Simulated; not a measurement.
LiNbO₃: two-dimensional strain map

Method: DFT r2SCAN, scalar-relativistic, plane waves, PAW. The runs took a 500 eV cutoff, a Γ-centred 6×6×6 mesh and Gaussian smearing (0.05 eV). No spin polarisation. Energies are free energies at this smearing, counted from the undisturbed cell; pressure is positive in compression.

Zero of the scan (relaxed at this level; this form isn't the usual structure):

```
CELL_PARAMETERS angstrom
2.60451 1.50371 4.73865
-2.60451 1.50371 4.73865
0.00000 -3.00742 4.73865
ATOMIC_POSITIONS crystal
Li 0.35668 0.35668 0.35668
Li 0.64332 0.64332 0.64332
Nb 0.14378 0.14378 0.14378
Nb 0.85622 0.85622 0.85622
O 0.56169 0.95604 0.21559
O 0.21559 0.56169 0.95604
O 0.95604 0.21559 0.56169
O 0.43831 0.04396 0.78441
O 0.78441 0.43831 0.04396
O 0.04396 0.78441 0.43831
```

The cell is strained by p along both x and y and by q along z, fractional coordinates fixed. Points are written (p, q).

Energy above the undisturbed cell in meV/atom (a dash: not computed):

```csv
p \ q,-0.050,-0.025,0.000,0.025,0.050
-0.050,?,141.4,110.7,93.0,87.1
-0.025,73.0,42.9,26.0,21.0,26.7
0.000,23.6,5.7,0.0,?,20.4
0.025,27.6,?,23.1,36.6,59.2
0.050,76.0,76.3,86.9,?,135.3
```

**Question.** Fill in the withheld energies.

**Answer.** (-0.050, -0.050): 186.5; (0.000, 0.025): 5.3; (0.025, -0.025): 19.7; (0.050, 0.025): 106.9.

Run times: 25 of the runs behind this (r2SCAN single point; inputs of 10 atoms) needed 7.2 to 9.7 s of wall time each (median 7.7 s), on 2 threads of AMD EPYC 7R43 (Zen 3). Launch command: `dft run input.yaml --threads 2 --pin off --max-ram 5120MiB --backend cpu --events-out ev --progress --plain --runs-dir out`. The hosts were shared, and the program was a development build.
